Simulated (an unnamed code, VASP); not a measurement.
## One calculation of ZrO2, two programs

INCAR

```
  PREC = Accurate
  ENCUT = 520
  EDIFF = 1E-8
  ISMEAR = -1
  SIGMA = 0.02
  LREAL = Auto
  LASPH = T
  NELM = 100
  ALGO = Fast
  ISIF = 2
  LWAVE = F
  LCHARG = F
  GGA = PE
  LEFG = T
  NBANDS = 114
```

File KPOINTS:

```
Automatic mesh
0
Gamma
  5 3 4
```

File POSCAR:

```
ZrO2
1.0
    5.0981299200      0.0000000000      0.0000000000
    0.0000000000     10.0930904100      0.0000000000
    0.0000000000      0.0000000000      5.2714405000
Zr O
8 16
Direct
    0.7530500100      0.3844508400      0.9658994200
    0.2469499900      0.8844508400      0.5341005800
    0.7469499900      0.6155491600      0.4658994200
    0.2530500100      0.1155491600      0.0341005800
    0.2469499900      0.6155491600      0.0341005800
    0.7530500100      0.1155491600      0.4658994200
    0.2530500100      0.3844508400      0.5341005800
    0.7469499900      0.8844508400      0.9658994200
    0.6278094600      0.2899204900      0.6252885300
    0.3721905400      0.7899204900      0.8747114700
    0.8721905400      0.7100795100      0.1252885300
    0.1278094600      0.2100795100      0.3747114700
    0.3721905400      0.7100795100      0.3747114700
    0.6278094600      0.2100795100      0.1252885300
    0.1278094600      0.2899204900      0.8747114700
    0.8721905400      0.7899204900      0.6252885300
    0.9974583500      0.4775920500      0.2612284500
    0.0025416500      0.9775920500      0.2387715500
    0.5025416500      0.5224079500      0.7612284500
    0.4974583500      0.0224079500      0.7387715500
    0.0025416500      0.5224079500      0.7387715500
    0.9974583500      0.0224079500      0.7612284500
    0.4974583500      0.4775920500      0.2387715500
    0.5025416500      0.9775920500      0.2612284500
```

Input for the unnamed code:

```yaml
crystal:
  lattice:
    - [5.09812992, 0.0, 0.0]
    - [0.0, 10.09309041, 0.0]
    - [0.0, 0.0, 5.2714405]
  atoms:
    - { symbol: Zr, position: [0.75305001, 0.38445084, 0.96589942] }
    - { symbol: Zr, position: [0.24694999, 0.88445084, 0.53410058] }
    - { symbol: Zr, position: [0.74694999, 0.61554916, 0.46589942] }
    - { symbol: Zr, position: [0.25305001, 0.11554916, 0.03410058] }
    - { symbol: Zr, position: [0.24694999, 0.61554916, 0.03410058] }
    - { symbol: Zr, position: [0.75305001, 0.11554916, 0.46589942] }
    - { symbol: Zr, position: [0.25305001, 0.38445084, 0.53410058] }
    - { symbol: Zr, position: [0.74694999, 0.88445084, 0.96589942] }
    - { symbol: O, position: [0.62780946, 0.28992049, 0.62528853] }
    - { symbol: O, position: [0.37219054, 0.78992049, 0.87471147] }
    - { symbol: O, position: [0.87219054, 0.71007951, 0.12528853] }
    - { symbol: O, position: [0.12780946, 0.21007951, 0.37471147] }
    - { symbol: O, position: [0.37219054, 0.71007951, 0.37471147] }
    - { symbol: O, position: [0.62780946, 0.21007951, 0.12528853] }
    - { symbol: O, position: [0.12780946, 0.28992049, 0.87471147] }
    - { symbol: O, position: [0.87219054, 0.78992049, 0.62528853] }
    - { symbol: O, position: [0.99745835, 0.47759205, 0.26122845] }
    - { symbol: O, position: [0.00254165, 0.97759205, 0.23877155] }
    - { symbol: O, position: [0.50254165, 0.52240795, 0.76122845] }
    - { symbol: O, position: [0.49745835, 0.02240795, 0.73877155] }
    - { symbol: O, position: [0.00254165, 0.52240795, 0.73877155] }
    - { symbol: O, position: [0.99745835, 0.02240795, 0.76122845] }
    - { symbol: O, position: [0.49745835, 0.47759205, 0.23877155] }
    - { symbol: O, position: [0.50254165, 0.97759205, 0.26122845] }
kpoints:
  mp_grid: { grid: [5, 3, 4] }
scf:
  occupations: { method: fermi_dirac, width: 0.02 }
hamiltonian:
  xc: pbe
  pseudopotentials: { kind: paw, frozen_core: stored }
output:
  forces: true
  stress: true
  populations: true
  efg:
    quadrupole_moments_barn: { Zr: -0.176, O: -0.02558 }
    contact_densities: true
```

Alike in both runs: task electric field gradients; functional PBE; k mesh 5 × 3 × 4; occupations fermi-dirac, width 0.02 eV; no spin polarisation.

|  | VASP | unnamed code |
| --- | --- | --- |
| version | VASP 6.6.1 | unnamed code |
| potentials or method | VASP PAW PBE potentials, release 64 (Zr_sv, O) | plane-wave PAW, scalar-relativistic |
| plane-wave cutoff (eV) | 520 | 420 |
| valence electrons in the cell | 192 | 192 |

```tsv
	VASP	unnamed code	unnamed code less VASP
gap on the k mesh at the Fermi level (eV)	3.77	3.77	+0.006
pressure (GPa)	3.9	3.6	-0.33
rms of the force components (eV/Å)	0.013	0.015	+0.0021
Vzz of the field gradient on the site that differs most (V/Å²)	-24.2	-26.1	-1.93
```

Atom by atom the forces differ by 0.007 eV/Å (rms over components). The unnamed code warned: «gradients_without_spin_orbit».

Caveats: an odd mesh through Γ misses points on the zone boundary, where band edges often lie. A hybrid or GW would open this gap; PBE tends to underestimate it.

Time and hardware:

|  | unnamed code | VASP |
| --- | --- | --- |
| wall time | 74 s | not given |
| run on | 1 thread | 1 core |
| processor | Arm Neoverse V1 | Intel Xeon Platinum 8259CL (Skylake/Cascade Lake) |
| launch command | `dft run input.yaml --threads 1 --pin off --max-ram 2560MiB --backend cpu --events-out ev --progress --plain --runs-dir out` | `mpirun -np 1 vasp_std > vasp.out` |

Each time is that of a single run on a shared host, so it is rough. A run may also have computed things that aren't shown. The unnamed code was a development build. These times show the scale of the cost.
